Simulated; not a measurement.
## Cs3CdBr5, one structure, two calculations

Cell: a COD entry, its atoms then relaxed with PBE in this cell.

Space group I4/mcm (No. 140); a = 9.5630, c = 15.8619 Å.

| site | Wyckoff | site symmetry | x | y | z |
| --- | --- | --- | --- | --- | --- |
| Cs1 | 4a | 422 | 0.0000 | 0.0000 | 0.2500 |
| Cs3 | 8h | m.2m | 0.1561 | 0.6561 | 0.0000 |
| Cd | 4b | -42m | 0.5000 | 0.0000 | 0.2500 |
| Br9 | 4c | 4/m.. | 0.0000 | 0.0000 | 0.0000 |
| Br11 | 16l | ..m | 0.1534 | 0.6534 | 0.3494 |

One atom of each set is listed; the run and its k-mesh use a cell of 18 atoms with edges of 10.42, 10.42, 10.42 Å.

First run. Method: Kohn–Sham DFT, PBE, plane waves and PAW, scalar-relativistic, 420 eV cutoff, Γ-centred 4×4×4 k-points, Fermi–Dirac smearing 0.02 eV.

```tsv
site	V_zz (10²¹ V/m²)	η
Cs1	-2.13	0.00
Cs3	-6.35	0.17
Cd	-1.65	0.00
Br9	0.62	0.00
Br11	23.4	0.00
```

Second run. The same atoms and settings, except that the functional is r2SCAN and the cutoff is 500 eV.

Question: Given the first result, estimate the second.

Answer: 

```
site   V_zz     η  change of V_zz
 Cs1  -2.24  0.00           -0.11
 Cs3  -6.48  0.15           -0.13
  Cd  -1.75  0.00           -0.10
 Br9   1.11  0.00           +0.49
Br11   21.6  0.01           -1.84
```

The largest change of V_zz is on Br11, from 23.4 to 21.6. In per cent, |V_zz| changes by +2 to +5 on Cs, +6 on Cd, -8 to +80 on Br (all sites that start above 0.5).

Without spin–orbit coupling (the program notes it for Cd and Cs) the gradients can shift by some per cent, and by up to a factor of two, as the program warns.

Time and hardware: of two timed runs behind this (inputs of 18 atoms), the shorter took 2.4 min of wall time and the longer 3.3 min, on 2 threads of Intel Xeon at 2.5 GHz (Skylake/Cascade Lake). Launch command: `dft run input.yaml --threads 2 --pin off --max-ram 5120MiB --backend cpu --events-out ev --progress --plain --runs-dir out`. The hosts were shared, and the program was a development build.
